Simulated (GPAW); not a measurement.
Wanted: an ASE script for a GPAW 26.7.0 run.

```yaml
Task: relaxation of cell and atoms
Functional: PBEsol
Dispersion: D3(BJ)
Potentials_or_basis: PAW data sets generated in the run's folder for this functional
Cutoff: 600 eV
Basis: pw
k_mesh: 13 × 13 × 13
Occupations: fermi-dirac, width 0.05 eV
Spin: no spin polarisation
Maxiter: 150
Optimizer: BFGS
Fmax: 0.01 eV/Å
Max_steps: 60
Convergence: density=1e-05 forces=0.0001
```

The structure of Cu lies in POSCAR:

```
Cu
1.0
    0.0000000000      1.8075000000      1.8075000000
    1.8075000000      0.0000000000      1.8075000000
    1.8075000000      1.8075000000      0.0000000000
Cu
1
Direct
    0.0000000000      0.0000000000      0.0000000000
```

One way to write it, as run:

run.py

```python
from ase.calculators.mixing import SumCalculator
from ase.filters import FrechetCellFilter
from ase.io import read, write
from ase.optimize import BFGS
from dftd3.ase import DFTD3
from gpaw import GPAW, PW, setup_paths

setup_paths.insert(0, '.')

atoms = read('POSCAR')

calc = GPAW(mode=PW(600),
            xc='PBEsol',
            kpts={'size': (13, 13, 13), 'gamma': True},
            occupations={'name': 'fermi-dirac', 'width': 0.05},
            nbands=14,
            convergence={'density': 1e-05, 'forces': 0.0001},
            maxiter=150,
            txt='gpaw.txt')
atoms.calc = SumCalculator([calc, DFTD3(method='pbesol', damping='d3bj')])
opt = BFGS(FrechetCellFilter(atoms), trajectory='relax.traj', logfile='-')
done = opt.run(fmax=0.01, steps=60)
calc.write('gs.gpw')
write('result.traj', atoms)
print('Converged:', done)
print('Cell:', atoms.cell.cellpar().round(4))
print('Volume:', round(atoms.get_volume(), 4))
print(atoms.get_scaled_positions().round(5))
```

Potentials or basis: PAW data sets generated in the run's folder for this functional, pw.

The run is started by

```sh
$ gpaw-setup -f PBEsol Cu
$ OMP_NUM_THREADS=1 python run.py
```

Results of the run:

| Property | Result |
| --- | --- |
| Relaxed volume | 10.94 Å³/atom |
| Relaxed cell | a = 2.492 Å, b = 2.492 Å, c = 2.492 Å, α = 60.00°, β = 60.00°, γ = 60.00° |
| Space group after relaxing (to 0.05 Å) | Fm-3m (No. 225) |
| Energy gained by relaxing | 33.7 meV/atom |
| Ionic steps | 4 |
| Pressure after relaxing | -0.1 GPa |
| Band gap on the k mesh | none (metal or under the smearing width) |
| Dispersion energy per atom | -0.565 eV |

Caveat: with this Cu data set, volumes or pressures lay over 1.5 % or 2 GPa off other programs in two to four cells of ten; the real-space grid changes only in steps as the cell moves; pairwise dispersion overbinds metals, which lowers pressure and volume.

It took 39 s on 1 thread of Arm Neoverse V1, with other jobs on the host, peak memory 0.17 GiB.
